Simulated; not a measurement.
## Stress against strain in CdS

```
CELL_PARAMETERS angstrom
0.00000 2.94295 2.94295
2.94295 0.00000 2.94295
2.94295 2.94295 0.00000
ATOMIC_POSITIONS crystal
Cd 0.00000 0.00000 0.00000
S 0.75000 0.75000 0.75000
```

Atom numbers follow the list: Cd1, S2.

Structure from Materials Project entry mp-2469 (possibly hypothetical), not relaxed further.

Method: DFT, PBE, all-electron LAPW, scalar-relativistic.

Numerical set-up: a Γ-centred 7×7×7 k mesh, Fermi–Dirac smearing of 0.02 eV, basis error target 0.5 meV/atom, no spin polarisation.

The strain is applied along the Cartesian axes of the cell as listed (the other components stay zero). Fractional coordinates are held (clamped ions).

σ is the change of stress from the unstrained cell, whose pressure is 1.19 GPa (positive in compression); in σ tension is positive, so slopes are stress–strain coefficients at that pressure.

Only quantities that a quadratic follows smoothly over the whole series are listed; rougher ones are left out.

```csv
εzz,σzz (GPa),σxx (GPa)
-0.0300,-2.19,-1.74
-0.0200,-1.45,-1.12
-0.0100,-0.72,-0.54
0.0000,0.00,0.00
0.0200,1.39,0.99
0.0300,2.07,1.44
```

**Question.** Fit the series and read off the stiffness at zero strain.

**Answer.** Least-squares fits y = p0 + p1 x + p2 x² to the rows give σzz (GPa): p1 = 71, p2 = -65; σxx (GPa): p1 = 52.9, p2 = -170. So C11 = 71 GPa and C12 = 53 GPa, which gives B = (C11 + 2 C12)/3 = 59 GPa.

**Question.** One run, at εzz = 0.0100, is withheld. Predict its row.

**Answer.** The fits give 0.70, 0.52; the run gave 0.70, 0.51.

Timing: 7 timed runs behind this (inputs of 2 atoms) took 13 to 24 s of wall time each (median 16 s), on one thread of Arm Neoverse V1 or Intel Xeon Platinum 8488C (Sapphire Rapids), where recorded. Launch command of the longest: `dft run input.yaml --threads 1 --pin off --max-ram 3072MiB --backend cpu --events-out ev --progress --plain --runs-dir out`. Some hosts were shared, and the program was a development build.
